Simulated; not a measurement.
A crystal relaxed with r2SCAN in a PAW code has space group Cmce (No. 64) and a = 5.375 Å, b = 16.629 Å, c = 5.386 Å.

```json
{"atom": "Bi", "site": "8f", "x": "0.0000", "y": "0.8274", "z": "0.5230"}
{"atom": "Xx", "site": "4a", "x": "0.0000", "y": "0.0000", "z": "0.0000"}
{"atom": "O", "site": "8f", "x": "0.5000", "y": "0.6099", "z": "0.0768"}
{"atom": "O", "site": "8e", "x": "0.7500", "y": "0.7499", "z": "0.2500"}
{"atom": "O", "site": "8e", "x": "0.7500", "y": "0.9813", "z": "0.2500"}
```

With r2SCAN the valence top lies at k = (0.245, 1/4, 0.365) and the conduction bottom at Γ, 0.46 eV higher; the smallest vertical gap, at Γ, is 0.62 eV. A second conduction valley, at Y, lies only 28 meV higher, so their order isn't settled. HSE06 gives an indirect gap of 1.01 eV, from k = (1/4, -1/2, 1/4) to Γ; the least direct gap is 1.18 eV at Γ. A second conduction valley, at Y, lies only 13 meV higher, so their order isn't settled. Meshes: r2SCAN 6×6×6, HSE06 4×4×4. r2SCAN's ε∞ is 8.2, 7.1 and 8.7 along x, y and z.

Task: Which element is Xx?
A. W
B. Mo
C. Cr

Result: B. Xx is Mo: Bi₂MoO₆ (Cmce) from a database structure. Bi is surrounded by 5 O at 2.23–2.39 Å; Mo is surrounded by 6 O at 1.87–1.93 Å; O is surrounded by 1 Mo at 1.87 Å and 1 Bi at 2.39 Å; O is surrounded by 4 Bi at 2.23–2.37 Å; O is surrounded by 2 Mo at 1.93 Å.

The values are computed, spin-unpolarised, and not measurements.

Spin-orbit coupling is left out; in compounds of Pb, Bi, Tl or Hg it can lower a gap by up to about 1 eV, split its edges or invert the bands.

Where an edge lies off the special points, it is a point of the mesh or the k point where a search put PBE's edge or least direct gap, reused for the other functionals, whose own edges may lie a little apart.

Coordinates of k points refer to the reciprocal vectors of the primitive cell of the runs.

The meshes of the hybrids are coarse, so their gaps aren't converged to the digits shown.

For a response run the program warns that the ground state's bands aren't all converged, so ε∞ carries an extra error.

Timing: 7 timed runs behind this (inputs of 18 atoms) took 12 s to 4.6 min of wall time each (median 17 s), on one NVIDIA H100 GPU, with 2 threads of AMD EPYC 7R13 (Zen 3). For example: PBE band structure, 12 s; r2SCAN single point, 13 s; PBE relaxation, 14 s; r2SCAN relaxation, 17 s; HSE06 single point, 3.6 min. Each time covers all that its run computed. The hosts were shared with other jobs. The program was a development build.
